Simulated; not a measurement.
Runs of the program on SiO2. It takes space group R32 (No. 155, trigonal). The conventional cell has a = 7.951 Å, b = 7.951 Å, c = 7.850 Å, α = 90.00°, β = 90.00°, γ = 120.00°. Si (site symmetry 2) is surrounded by 4 O at 1.61 to 1.62 Å. O (site symmetry 2) has 2 Si at 1.61 Å as nearest neighbours. O (site symmetry 2) is surrounded by 2 Si at 1.62 Å. The cell comes from a database or a generator and needn't be the stable form of this composition.

| task | level | cell | k mesh | cutoff (eV) | smearing | level | run kind | points for each segment of the path | gap on the mesh (eV) | pressure (GPa) | relaxed volume (Å³/atom) | largest force (eV/Å) |
| --- | --- | --- | --- | --- | --- | --- | --- | --- | --- | --- | --- | --- |
| band structure | HSE06 | as given | 4 × 4 × 4 | 420 | fixed | hse06 | scf | - | 7.48 | - | - | 0.13 |
| band structure | PBE0 | as given | 4 × 4 × 4 | 420 | fixed | pbe0 | scf | - | (a) | - | - | 0.13 |
| band structure | r2SCAN | as given | 6 × 6 × 6 | 500 | fixed | r2scan | scf | - | (b) | 0.0 | - | 0.10 |
| relaxation of cell and atoms | BLYP+D3(BJ) | relaxed | 5 × 5 × 5 | 420 | fermi-dirac 0.05 eV | - | - | - | (c) | 0.0 | 15.97 | - |
| band structure | LDA | as given | 5 × 5 × 5 | 420 | fermi-dirac 0.05 eV | - | - | 10 | 5.54 | -1.5 | - | 0.14 |
| band structure | LDA | as given | 6 × 6 × 6 | 420 | fixed | lda | scf | - | 5.55 | -1.5 | - | 0.14 |
| relaxation of cell and atoms | PBEsol | relaxed | 5 × 5 × 5 | 420 | fermi-dirac 0.05 eV | - | - | - | 5.65 | 0.0 | 16.12 | - |
| band structure | r2SCAN | as given | 5 × 5 × 5 | 500 | fermi-dirac 0.05 eV | - | - | 10 | 6.36 | 0.0 | - | 0.10 |
| relaxation of cell and atoms | LDA | relaxed | 5 × 5 × 5 | 420 | fermi-dirac 0.05 eV | - | - | - | 5.58 | 0.0 | 15.75 | 0.01 |
| band structure | PBEsol | as given | 5 × 5 × 5 | 420 | fermi-dirac 0.05 eV | - | - | 10 | 5.72 | 2.0 | - | 0.26 |
| relaxation of cell and atoms | r2SCAN | relaxed | 5 × 5 × 5 | 500 | fermi-dirac 0.05 eV | - | - | - | 6.35 | 0.0 | 15.93 | 0.01 |

Alike in all rows: potentials or basis built-in PAW; no spin polarisation.

Problem. Estimate the missing entries.

Solution. (a) 8.24; (b) 6.37; (c) 5.61.

Caveats: the PAW data sets come from PBE, with cores solved anew for the run's functional, which leaves a small shift of forces and pressure; odd divisions of the mesh miss points on the zone boundary, where band edges often lie, so the gap on the mesh can be too wide (some runs); the plane-wave basis is chosen anew once the cell has moved, so the energies of steps on either side of that aren't comparable (some runs); the potentials were made for another functional, which shifts forces and pressure (some runs).

A k mesh can miss the band edges.

Not every run made on this cell is shown here.

Run times: 11 timed runs behind this (inputs of 9 atoms) took 5.7 to 47 s of wall time each (median 25 s), on 2 to 4 threads of various AMD EPYC, Arm Neoverse and Intel Xeon processors, plus one NVIDIA H100 GPU for 2 of the runs. For example: LDA band structure (2 runs), 5.7 to 34 s each on 2 to 4 threads; PBEsol band structure, 23 s on 4 threads; BLYP+D3(BJ) cell relaxation, 23 s on 4 threads; r2SCAN band structure (2 runs), 14 to 42 s each on 2 to 4 threads; PBE0 band structure, 34 s on one NVIDIA H100 GPU, with 2 threads; HSE06 band structure, 47 s on one NVIDIA H100 GPU, with 2 threads. Each time covers all that its run computed. The hosts were shared with other jobs. The program was a development build.
